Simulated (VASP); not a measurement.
SnPt:

```xyz
4
Lattice="4.1849 0.0000 0.0000 -2.0924 3.6242 0.0000 0.0000 0.0000 5.5101" Properties=species:S:1:pos:R:3 pbc="T T T"
Sn    0.0000    2.4161    1.3775
Sn    2.0924    1.2081    4.1326
Pt    0.0000    0.0000    0.0000
Pt    0.0000    0.0000    2.7551
```

* Program: VASP 6.6.1
* Task: relaxation of cell and atoms
* Functional: PBE
* Dispersion: D3(BJ)
* Potentials or basis: VASP PAW PBE potentials, release 64 (Sn_d, Pt)
* Cutoff: 600 eV
* k mesh: 12 × 12 × 8
* Occupations: gaussian, width 0.1 eV
* Spin: no spin polarisation

At the start: pressure -4.3 GPa; volume 20.89 Å³/atom.

Problem. Where does the relaxation end?

Solution. Over 10 steps the energy falls by 9.7 meV/atom and the volume is 20.20 Å³/atom (-3.3 %); space group P6_3/mmc (No. 194, to 0.05 Å).

The path:
```tsv
step	energy change (eV)	largest force (eV/Å)	pressure (GPa)	volume (Å³)
1	0.0000	0.0000	-4.35	83.57
2	0.0584	0.0000	7.80	76.90
3	-0.0382	0.0000	-0.13	80.97
4	-0.0383	0.0000	-0.07	80.90
5	-0.0383	0.0000	0.07	80.83
6	-0.0390	0.0000	0.06	80.77
7	-0.0390	0.0000	0.07	80.77
8	-0.0390	0.0000	0.07	80.77
9	-0.0390	0.0000	-0.11	80.86
10	-0.0390	0.0000	0.01	80.81
```

Final structure:
```xyz
4
Lattice="4.1322 0.0000 0.0000 -2.0661 3.5786 0.0000 0.0000 0.0000 5.4646" Properties=species:S:1:pos:R:3 pbc="T T T"
Sn    0.0000    2.3857    1.3661
Sn    2.0661    1.1929    4.0984
Pt    0.0000    0.0000    0.0000
Pt    0.0000    0.0000    2.7323
```

Caveat: pairwise dispersion overbinds metals, which lowers pressure and volume.

Timing: the PBE+D3(BJ) cell relaxation behind this (4 atoms in its input) needed 10 min (wall time) on one MPI rank of Intel Xeon 6975P-C (Granite Rapids). The command was `mpirun -np 1 vasp_std > vasp.out`. The host was shared with other jobs.
